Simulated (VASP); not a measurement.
TePd:

```
Te Pd
1.0
     4.15210    0.00000    0.00000
    -2.07605    3.59582    0.00000
     0.00000    0.00000    5.67190
Te Pd
2 2
Cartesian
  0.0000 2.3972 1.4180
  2.0761 1.1986 4.2539
  0.0000 0.0000 0.0000
  0.0000 0.0000 2.8359
```

| Property | Result |
| --- | --- |
| Program | VASP 6.6.1 |
| Task | relaxation of cell and atoms |
| Functional | PBEsol |
| Potentials or basis | VASP PAW PBE potentials, release 64 (Te, Pd) |
| Cutoff | 520 eV |
| k mesh | 3 × 3 × 1 |
| Occupations | gaussian, width 0.02 eV |
| Spin | no spin polarisation |

At the start: pressure -1.4 GPa; volume 21.17 Å³/atom.

Task: How do energy, volume and symmetry change on relaxing?

Result: Over 13 steps the energy falls by 12.5 meV/atom and the volume is 20.88 Å³/atom (-1.4 %); space group P6_3/mmc (No. 194, to 0.05 Å).

The path:
```
step  energy change (eV)  largest force (eV/Å)  pressure (GPa)  volume (Å³)
   1              0.0000                0.0000           -1.36        84.68
   2             -0.0266                0.0000            1.60        82.48
   3             -0.0268                0.0000            2.17        82.12
   4             -0.0371                0.0000            2.31        82.02
   5             -0.0383                0.0000            2.41        81.96
   6             -0.0484                0.0000            0.85        82.96
   7             -0.0498                0.0000           -0.06        83.57
   8             -0.0498                0.0000            0.00        83.53
   9             -0.0498                0.0000            0.05        83.49
  10             -0.0498                0.0000            0.05        83.50
  11             -0.0498                0.0000            0.04        83.50
  12             -0.0498                0.0000            0.02        83.51
  13             -0.0498                0.0000            0.00        83.53
```

Final structure:
```cif
data_structure
_symmetry_space_group_name_H-M 'P 1'
_symmetry_Int_Tables_number 1
_cell_length_a 4.0671
_cell_length_b 4.0671
_cell_length_c 5.8308
_cell_angle_alpha 90.000
_cell_angle_beta 90.000
_cell_angle_gamma 120.000
_cell_volume 83.53
loop_
_atom_site_label
_atom_site_type_symbol
_atom_site_fract_x
_atom_site_fract_y
_atom_site_fract_z
_atom_site_occupancy
Te1 Te 0.33333 0.66667 0.25000 1
Te2 Te 0.66667 0.33333 0.75000 1
Pd1 Pd 0.00000 0.00000 0.00000 1
Pd2 Pd 0.00000 0.00000 0.50000 1
```

Caveat: the k mesh is coarse (spacing up to 1.11 Å⁻¹), so the values aren't converged; the PAW data sets were made with another functional, which shifts forces and pressure a little.

The PBEsol cell relaxation behind this (4 atoms in its input) took 2 min of wall time on one MPI rank of Intel Xeon Platinum 8375C (Ice Lake). Command: `mpirun -np 1 vasp_std > vasp.out`. The host was shared, so the time is rough.
